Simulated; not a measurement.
The system is CrB2.

```
CELL_PARAMETERS angstrom
2.97000 0.00000 0.00000
-1.48500 2.57210 0.00000
0.00000 0.00000 3.07000
ATOMIC_POSITIONS crystal
Cr 0.00000 0.00000 0.00000
B 0.66667 0.33333 0.50000
B 0.33333 0.66667 0.50000
```

Base run:

| Item | Value |
| --- | --- |
| Program | unnamed code |
| Functional | PBE |
| Potentials or basis | built-in PAW |
| Cutoff | 420 eV (not typed: the program's choice for these potentials) |
| k mesh | 9 × 9 × 7 |
| Occupations | fermi-dirac, width 0.05 eV |
| Spin | collinear spin, ferromagnetic start |
| Starting moments | [0.8, 0.0, 0.0] μB |
| Fixed moment | 0.8 μB |

Its results: pressure -6.5 GPa; site moments Cr +0.75; B -0.00 μB.

Question: The run is repeated on the same cell with these changes: fixed moment from 0.8 μB to 4.5 μB; moments at the start from [0.8, 0.0, 0.0] to [4.5, 0.0, 0.0]. What comes out?

Answer: Pressure 53.0 GPa; site moments Cr +3.24; B +0.16 μB.

Caveats: the total moment is fixed, so each spin has its own Fermi level; a cell with one magnetic atom can't hold antiferromagnetic order, which such compounds often take; the thresholds are loose for stress; the pressure on the cell as given is tens of GPa (some runs).

Cost: of two timed runs behind this (PBE single point; inputs of 3 atoms), the shorter took 1.8 s of wall time and the longer 1.9 s, on 2 threads of Arm Neoverse V2. Launch command: `dft run input.yaml --threads 2 --pin off --max-ram 5632MiB --backend cpu --events-out ev --progress --plain --runs-dir out`. The hosts were shared, and the program was a development build.
